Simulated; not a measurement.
Crystal: SrHI.

```
I Sr H
1.0
     4.37100    0.00000    0.00000
     0.00000    4.37100    0.00000
     0.00000    0.00000    8.45000
I Sr H
2 2 2
Cartesian
  2.1855 0.0000 2.5350
  0.0000 2.1855 5.9150
  2.1855 0.0000 6.7600
  0.0000 2.1855 1.6900
  2.1855 2.1855 0.0000
  0.0000 0.0000 0.0000
```

* Program: an electronic-structure code
* Task: relaxation of cell and atoms
* Functional: PBEsol
* Potentials or basis: built-in PAW
* Cutoff: 420 eV (not typed: the program's choice for these potentials)
* k mesh: 6 × 6 × 3
* Occupations: fermi-dirac, width 0.05 eV
* Spin: no spin polarisation

At the start: volume 26.91 Å³/atom.

**Question.** How do energy, volume and symmetry change on relaxing?

**Answer.** It ends after 7 steps and the volume is 25.12 Å³/atom (-6.7 %); space group P4/nmm (No. 129, to 0.05 Å).

The path:
| step | energy change (eV) | largest force (eV/Å) | volume (Å³) |
| --- | --- | --- | --- |
| 1 | 0.0000 | 1.6946 | 161.44 |
| 2 | -0.7279 | 0.9890 | 159.36 |
| 3 | -1.0505 | 0.0338 | 153.56 |
| 4 | -1.0556 | 0.0405 | 151.53 |
| 5 | -1.0565 | 0.0211 | 150.65 |
| 6 | -1.0566 | 0.0062 | 150.70 |
| 7 | -1.0546 | 0.0063 | 150.70 |

Final structure:
```
I Sr H
1.0
     4.26870    0.00000    0.00000
     0.00000    4.26870    0.00000
     0.00000    0.00000    8.27050
I Sr H
2 2 2
Direct
  0.50000 0.00000 0.33063
  0.00000 0.50000 0.66937
  0.50000 0.00000 0.84572
  0.00000 0.50000 0.15428
  0.50000 0.50000 0.00000
  0.00000 0.00000 0.00000
```

Caveat: the plane-wave basis is chosen anew once the cell has moved, so the energies of steps on either side of that aren't comparable; the PAW data sets come from PBE, with cores solved anew for the run's functional, which leaves a small shift of forces and pressure.

A run of the PBEsol cell relaxation behind this (6 atoms in its input) took 33 s (wall time) on one thread of Intel Xeon at 2.3 GHz, with a peak memory of 0.46 GiB. Launch command: `dft run input.yaml --threads 1 --pin off --max-ram 3584MiB --backend cpu --events-out ev --progress --plain --runs-dir out`. The host was shared with other jobs. The program was a development build.
